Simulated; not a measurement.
Computed with DFT, LDA, PAW with the program's default frozen-core files, scalar-relativistic.

Each compound is held at the geometry listed; prototypes and MP cells needn't be known phases (conventional cell, sites, settings):

NbAl3: I4/mmm, a = 3.83 Å, b = 3.83 Å, c = 8.58 Å, α = 90.00°, β = 90.00°, γ = 90.00°; Al 2b (0.500 0.500 0.000), Al 4d (0.000 0.500 0.250), Nb 2a (0.000 0.000 0.000); MP-relaxed cell mp-1842; 12×12×12 k mesh, smearing 0.05 eV, no spin
Al3V: I4/mmm, a = 3.74 Å, b = 3.74 Å, c = 8.24 Å, α = 90.00°, β = 90.00°, γ = 90.00°; Al 2b (0.500 0.500 0.000), Al 4d (0.000 0.500 0.250), V 2a (0.000 0.000 0.000); MP-relaxed cell mp-2554; 15×15×15 k mesh, smearing 0.05 eV, no spin

Semilocal functionals give too small gaps and can close them; gaps under 0.4 eV may also close off the mesh.

**Question.** Order by the Bader charge on Al, lowest value first.
A. Al3V (I4/mmm, site b)
B. NbAl3 (I4/mmm, site b)
C. Al3V (I4/mmm, site d)
D. NbAl3 (I4/mmm, site d)

**Answer.** C (0.00 e), A (+0.11 e), D (+0.14 e), B (+0.27 e).

Timing: of two timed runs behind this (inputs of 4 atoms), the shorter took 67 s of wall time and the longer 92 s, on one thread (processor not recorded). Launch command: `dft run input.yaml --threads 1 --pin off --max-ram 4096MiB --backend cpu --events-out ev --progress --plain --runs-dir out`. The program was a development build.
